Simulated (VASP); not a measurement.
TaSe2:

```
Ta Se
1.0
     3.50985    0.00000    0.00000
    -1.75492    3.03962    0.00000
     0.00000    0.00000    6.59960
Ta Se
1 2
Direct
  0.00000 0.00000 0.00000
  0.33333 0.66667 0.24661
  0.66667 0.33333 0.75339
```

The cell is a database's computed one.

- Program: VASP 6.6.1
- Task: relaxation of cell and atoms
- Functional: BLYP
- Dispersion: D3(BJ)
- Potentials or basis: VASP PAW PBE potentials, release 64 (Ta_pv, Se)
- Cutoff: 600 eV
- k mesh: 9 × 9 × 4
- Occupations: fermi-dirac, width 0.05 eV
- Spin: no spin polarisation

At the start: pressure -0.0 GPa; volume 23.47 Å³/atom.

Where does the relaxation end?

Over 16 steps the energy falls by 53.4 meV/atom and the volume is 21.08 Å³/atom (-10.2 %); space group P-3m1 (No. 164, to 0.05 Å).

The path:
| step | energy change (eV) | largest force (eV/Å) | pressure (GPa) | volume (Å³) |
| --- | --- | --- | --- | --- |
| 1 | 0.0000 | 0.6487 | -0.02 | 70.41 |
| 2 | -0.0289 | 0.2396 | -2.02 | 70.37 |
| 3 | -0.0353 | 0.0651 | -3.49 | 70.34 |
| 4 | -0.0465 | 0.0679 | -3.37 | 69.86 |
| 5 | -0.0775 | 0.0788 | -2.93 | 68.44 |
| 6 | -0.1248 | 0.1171 | -1.78 | 65.63 |
| 7 | -0.1187 | 0.3091 | 2.18 | 60.22 |
| 8 | -0.1431 | 0.1265 | -0.35 | 63.50 |
| 9 | -0.1440 | 0.1465 | 0.00 | 62.97 |
| 10 | -0.1509 | 0.0584 | 0.34 | 62.91 |
| 11 | -0.1574 | 0.1494 | 1.13 | 62.75 |
| 12 | -0.1600 | 0.0107 | -0.18 | 63.41 |
| 13 | -0.1600 | 0.0286 | -0.05 | 63.32 |
| 14 | -0.1600 | 0.0313 | 0.00 | 63.31 |
| 15 | -0.1601 | 0.0222 | -0.02 | 63.29 |
| 16 | -0.1601 | 0.0031 | -0.05 | 63.25 |

Final structure:
```cif
data_structure
_symmetry_space_group_name_H-M 'P 1'
_symmetry_Int_Tables_number 1
_cell_length_a 3.4823
_cell_length_b 3.4823
_cell_length_c 6.0226
_cell_angle_alpha 90.000
_cell_angle_beta 90.000
_cell_angle_gamma 120.000
_cell_volume 63.25
loop_
_atom_site_label
_atom_site_type_symbol
_atom_site_fract_x
_atom_site_fract_y
_atom_site_fract_z
_atom_site_occupancy
Ta1 Ta 0.00000 0.00000 0.00000 1
Se1 Se 0.33333 0.66667 0.27570 1
Se2 Se 0.66667 0.33333 0.72430 1
```

Caveat: the PAW data sets were made with another functional, which shifts forces and pressure a little.

The BLYP+D3(BJ) cell relaxation behind this (3 atoms in its input) needed 5.5 min on one MPI rank of Intel Xeon 6975P-C (Granite Rapids). The command was `mpirun -np 1 vasp_std > vasp.out`. The host was shared with other jobs.
